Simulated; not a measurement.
A run of the program is set up as follows.

input.yaml

```yaml
crystal:
  lattice:
    - [-1.6815, 1.6815, 4.296]
    - [1.6815, -1.6815, 4.296]
    - [1.6815, 1.6815, -4.296]
  atoms:
    - { symbol: Au, position: [0.65, 0.65, 0.0] }
    - { symbol: Au, position: [0.35, 0.35, 0.0] }
    - { symbol: Mn, position: [0.0, 0.0, 0.0], spin: 5.0 }
hamiltonian:
  xc: pbesol
  pseudopotentials: { kind: paw }
magnetization:
  spin_polarized: true
  initial_magnetization: 5.0
  spin_locking: { lock_magnetization: hard }
kpoints:
  mp_grid: { grid: [9, 9, 9] }
scf:
  occupations: { method: fermi_dirac, width: 0.05 }
  lower_state_search: "off"
output:
  forces: true
  stress: true
  eigenvalues: true
```

Potentials or basis: built-in PAW.

The run is started by

```console
$ dft run input.yaml --threads 2 --pin off --max-ram 5632MiB --backend cpu --events-out ev --progress --plain --runs-dir out
```

Problem. Estimate the largest force.

Solution. 1.938 eV/Å.

Problem. What does it give for the pressure?

Solution. 7.1 GPa.

Forces on the atoms (eV/Å):
```
Au   0.000  0.000  1.938
Au   0.000  0.000 -1.938
Mn   0.000  0.000  0.000
```

Caveat: the total moment is fixed, so each spin has its own Fermi level; the PAW data sets come from PBE, with cores solved anew for the run's functional, which leaves a small shift of forces and pressure; forces of over 1 eV/Å show positions far from the minimum, so gaps and moduli don't describe the material at rest; the thresholds are loose for stress. Spin-orbit coupling is left out, which matters for the levels of Au.

Cost: the PBEsol single point behind this (3 atoms in its input) needed 8.9 s of wall time on 2 threads of Arm Neoverse V1, with a peak memory of 0.45 GiB. The host was shared, and the program was a development build.
